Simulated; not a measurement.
The system is Nb2O5.

```xyz
7
Lattice="6.5037 -1.9294 0.0000 6.5037 1.9294 0.0000 -0.0588 0.0000 4.0182" Properties=species:S:1:pos:R:3 pbc="T T T"
Nb    1.9019    0.0000    0.2735
Nb   11.0468    0.0000    3.7447
O     4.0375    0.0000    3.9964
O     8.9111    0.0000    0.0218
O     0.0000    0.0000    0.0000
O     1.9083    0.0000    2.0719
O    11.0404    0.0000    1.9463
```

The cell comes from a database or a generator and needn't be the stable form of this composition.

```yaml
Program: an electronic-structure code
Task: relaxation of cell and atoms
Functional: PBE
Potentials_or_basis: built-in PAW
Cutoff: "420 eV (not typed: the program's choice for these potentials)"
k_mesh: 7 × 7 × 7
Occupations: fermi-dirac, width 0.05 eV
Spin: no spin polarisation
```

At the start: volume 14.41 Å³/atom.

Question: Where does the relaxation end?

Answer: It ends after 7 steps and the volume is 14.35 Å³/atom (-0.4 %); space group C2/m (No. 12, to 0.05 Å).

The path:
| step | energy change (eV) | largest force (eV/Å) | volume (Å³) |
| --- | --- | --- | --- |
| 1 | 0.0000 | 0.5274 | 100.84 |
| 2 | -0.0163 | 0.1605 | 100.14 |
| 3 | -0.0169 | 0.0928 | 100.21 |
| 4 | -0.0174 | 0.0297 | 100.36 |
| 5 | -0.0175 | 0.0046 | 100.40 |
| 6 | -0.0174 | 0.0021 | 100.44 |
| 7 | -0.0161 | 0.0022 | 100.44 |

Final structure:
```
CELL_PARAMETERS angstrom
6.48802 -1.92258 0.01053
6.48802 1.92258 0.01053
-0.05219 0.00000 4.02593
ATOMIC_POSITIONS crystal
Nb 0.14616 0.14616 0.06719
Nb 0.85384 0.85384 0.93281
O 0.31537 0.31537 0.99622
O 0.68463 0.68463 0.00378
O 0.00000 0.00000 0.00000
O 0.14775 0.14775 0.50896
O 0.85225 0.85225 0.49104
```

Caveat: the plane-wave basis is chosen anew once the cell has moved, so the energies of steps on either side of that aren't comparable; the pressure holds a Pulay correction of +0.6 GPa for the finite cutoff.

The PBE cell relaxation behind this (7 atoms in its input) took 48 s on 4 threads of Arm Neoverse V1, with a peak memory of 0.61 GiB. Command: `dft run input.yaml --threads 4 --pin off --max-ram 11264MiB --backend cpu --events-out ev --progress --plain --runs-dir out`. The host was shared, and the program was a development build.
